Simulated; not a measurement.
**Nb3As: competing structures**

Theory: DFT PBE, scalar-relativistic, plane waves, PAW. Settings: cutoff 420 eV, Γ-centred meshes no coarser than 0.19 Å⁻¹ for metals and 0.3 Å⁻¹ for insulators (2π included), Gaussian smearing.

All energies are static (0 K, no zero-point motion). Larger cells and other orderings weren't all tried, so the list isn't exhaustive. The k mesh leaves about 4 meV/atom of noise in metals. No run is spin-polarised.

```csv
#,started from,space group,atoms,V (Å³/atom),ΔE (meV/atom),gap on mesh (eV),rattle test
1,database cell,P4_2/n (No. 86),32,17.5,0,0.00,-
2,A15 type,Pm-3n (No. 223),8,17.0,72,0.00,returns
3,"sites of a reported Cu3Pd cell, changed",Pm-3m (No. 221),4,17.1,201,0.00,-
```

The lowest structure: Space group P4_2/n (No. 86), tetragonal, a = 10.339 Å, c = 5.229 Å. Around Nb on Wyckoff site g (8 atoms of the primitive cell) lie 1 Nb at 2.60 Å, 2 As at 2.64–2.67 Å and 11 Nb at 3.03–3.27 Å; around Nb on Wyckoff site g (8 atoms of the primitive cell) lie 4 As at 2.62–2.69 Å and 2 Nb at 2.89–2.93 Å (next Nb at 3.09 Å); Nb on Wyckoff site g (8 atoms of the primitive cell) is coordinated by 2 As at 2.63–2.68 Å, 3 Nb at 2.87–2.93 Å and 1 As at 3.01 Å (next Nb at 3.03 Å); around As lie 8 Nb at 2.62–2.69 Å and 1 Nb at 3.01 Å. Its energy against the elements is -0.43 eV/atom. Energies over the elements count from the lowest elemental structures computed at the same level, with no empirical corrections.

```
Nb As
1.0
    10.33930    0.00000    0.00000
     0.00000   10.33930    0.00000
     0.00000    0.00000    5.22868
Nb As
24 8
Direct
  0.91539 0.40679 0.47991
  0.09321 0.41539 0.97991
  0.90679 0.58461 0.97991
  0.08461 0.59321 0.47991
  0.58461 0.09321 0.02009
  0.40679 0.08461 0.52009
  0.59321 0.91539 0.52009
  0.41539 0.90679 0.02009
  0.85085 0.01019 0.26682
  0.48981 0.35085 0.76682
  0.51019 0.64915 0.76682
  0.14915 0.98981 0.26682
  0.64915 0.48981 0.23318
  0.01019 0.14915 0.73318
  0.98981 0.85085 0.73318
  0.35085 0.51019 0.23318
  0.80468 0.28693 0.99156
  0.21307 0.30468 0.49156
  0.78693 0.69532 0.49156
  0.19532 0.71307 0.99156
  0.69532 0.21307 0.50844
  0.28693 0.19532 0.00844
  0.71307 0.80468 0.00844
  0.30468 0.78693 0.50844
  0.79344 0.01913 0.76812
  0.48087 0.29344 0.26812
  0.51913 0.70656 0.26812
  0.20656 0.98087 0.76812
  0.70656 0.48087 0.73188
  0.01913 0.20656 0.23188
  0.98087 0.79344 0.23188
  0.29344 0.51913 0.73188
```

The second: Space group Pm-3n (No. 223), cubic, a = 5.141 Å. Around Nb lie 2 Nb at 2.57 Å, 4 As at 2.87 Å and 8 Nb at 3.15 Å; As is coordinated by 12 Nb at 2.87 Å.

Run times: 7 of the runs behind this took 3.1 s to 11 min of wall time each (median 16 s), on 1 to 4 threads of Arm Neoverse V2 or Intel Xeon Platinum 8375C (Ice Lake), where recorded. Launch command of the longest: `dft run input.yaml --threads 4 --pin off --max-ram 10240MiB --backend cpu --events-out ev --progress --plain --runs-dir out`. Some hosts were shared, and the program was a development build.
